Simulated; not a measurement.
Structure from Materials Project entry mp-10759 (possibly hypothetical), not relaxed further.

A run on GeSe: DFT, r2SCAN, all-electron LAPW, scalar-relativistic. The input:

```yaml
crystal:
  lattice:
    - [0.0, 2.8084536552, 2.8084536552]
    - [2.8084536552, 0.0, 2.8084536552]
    - [2.8084536552, 2.8084536552, 0.0]
  atoms:
    - { symbol: Ge, position: [0.0, 0.0, 0.0] }
    - { symbol: Se, position: [0.5, 0.5, 0.5] }
kpoints:
  mp_grid: { grid: [13, 13, 13] }
scf:
  occupations: { method: fermi_dirac, width: 0.05 }
hamiltonian:
  xc: r2scan
  pseudopotentials:
    kind: all_electron
    lapw: { basis_error: 0.001, muffin_tin_radii: { Ge: 1.573, Se: 1.573 } }
output:
  forces: true
  stress: true
  eigenvalues: true
```

Problem. Can this result be used?

Solution. No. The program refused the input. The typed spheres overlap: twice 1.573 Å exceeds the shortest distance, 2.808 Å; smaller radii, or none typed, cure it. It says:
```
Error: `kind: all_electron` solves this crystal on LAPW (the input types lapw, or this build lists no dataset of some species for it), and no LAPW basis is found for it: the given muffin-tin radii of Ge and Se, or the smallest supported ones, add up to 3.146 Å, and 2.808 Å are free between these atoms; give smaller radii, or leave one out; where each species has a listed dataset, leave lapw and dirac_shells out and run without spin–orbit coupling, or set another kind (and leave the keys of all_electron out)
```

Cost: the run behind this (2 atoms in its input) lasted 0.07 s of wall time on one thread (processor not recorded). The program was a development build.
